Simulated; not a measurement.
LaCu2:

```
CELL_PARAMETERS angstrom
4.34500 0.00000 0.00000
-2.17250 3.76288 0.00000
0.00000 0.00000 3.81900
ATOMIC_POSITIONS crystal
La 0.00000 0.00000 0.00000
Cu 0.66667 0.33333 0.50000
Cu 0.33333 0.66667 0.50000
```

| Item | Value |
| --- | --- |
| Program | unnamed code |
| Task | single point |
| Functional | PBE |
| Potentials or basis | built-in PAW |
| Cutoff | 420 eV (not typed: the program's choice for these potentials) |
| k mesh | 7 × 7 × 7 |
| Occupations | fermi-dirac, width 0.05 eV |
| Spin | no spin polarisation |

On this cell: pressure 0.6 GPa; largest force under 0.003 eV/Å; band gap on the k mesh none (metal or under the smearing width).

The same run follows on a disturbed copy (atoms moved at random, drawn with an rms of 0.05 Å):

```
La Cu
1.0
     4.34500    0.00000    0.00000
    -2.17250    3.76288    0.00000
     0.00000    0.00000    3.81900
La Cu
1 2
Direct
  0.99798 0.99145 0.99926
  0.67813 0.33956 0.49093
  0.33771 0.66736 0.50183
```

Problem. What changes?

Solution. The energy (extrapolated to zero smearing) moves by +2.3 meV/atom; pressure 0.6 GPa; largest force 0.205 eV/Å; band gap on the k mesh none (metal or under the smearing width).

Forces in eV/Å, atoms in the order of the input:
```
La   0.055  0.154 -0.042
Cu  -0.099 -0.156  0.087
Cu   0.044  0.002 -0.045
```

Stress tensor (GPa, compression positive):
```
 0.42  0.15  0.00
 0.15  0.13 -0.01
 0.00 -0.01  1.28
```

Of two timed runs behind this (PBE single point; inputs of 3 atoms), the shorter needed 2.5 s of wall time and the longer 20 s, on 2 threads of Intel Xeon at 2.7 GHz. Launch command: `dft run input.yaml --threads 2 --pin off --max-ram 5120MiB --backend cpu --events-out ev --progress --plain --runs-dir out`. The hosts were shared, and the program was a development build.
